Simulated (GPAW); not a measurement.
Runs of GPAW 26.7.0 on CrBr2. The structure is monoclinic, space group C2/m (No. 12). The conventional cell has a = 7.489 Å, b = 3.662 Å, c = 6.507 Å, α = 90.00°, β = 96.41°, γ = 90.00°. Around Br (site symmetry m) lie 2 Cr at 2.55 Å. Cr (site symmetry 2/m) has 4 Br at 2.55 Å as nearest neighbours. The cell is a database's computed one.

| task | level | potentials or basis | k mesh | smearing | band path | band points | mesh quality | gap on the mesh (eV) | pressure (GPa) | moment (μB) | largest force (eV/Å) |
| --- | --- | --- | --- | --- | --- | --- | --- | --- | --- | --- | --- |
| band structure | r2SCAN | GPAW PAW data sets (gpaw-data 1.2.1), pw | 5 × 5 × 3 | fermi-dirac 0.05 eV | GYFLI,I1ZF1,YX1,XGN,MG | 80 | not flagged | 1.07 | -0.7 | 4.00 | (a) |
| single point | PBE | GPAW PAW data sets (gpaw-data 1.2.1), pw | 8 × 8 × 4 | gaussian 0.015 eV | - | - | not flagged | 0.47 | -0.2 | 4.00 | 0.11 |
| single point | PBE | GPAW PAW data sets (gpaw-data 1.2.1), pw | 8 × 8 × 4 | gaussian 0.019 eV | - | - | not flagged | 0.47 | -0.2 | 4.00 | 0.11 |
| single point | PBE | GPAW PAW data sets (gpaw-data 1.2.1), pw | 8 × 8 × 4 | gaussian 0.016 eV | - | - | not flagged | 0.47 | -0.2 | 4.00 | 0.11 |

Alike in all rows: spin collinear, ferromagnetic start; cell as given; cutoff (eV) 600.

Problem. Fill in the values left out.

Solution. (a) 0.06.

Caveats: this functional lacks dispersion, which binds the layers, so the pressure and a relaxed spacing across them are unreliable (some runs); the PAW data sets were made with another functional, which shifts forces and pressure a little (some runs).

A k mesh can miss the band edges, and the runs leave out spin-orbit coupling on Br.

Wall times with 3 atoms in the input: PBE single point (3 runs), 2.8 to 2.9 min each on one thread of Arm Neoverse V2; r2SCAN band structure, 4.7 min on one thread of AMD EPYC 9R45 (Zen 5). Each time covers all that its run computed. The hosts were shared with other jobs.
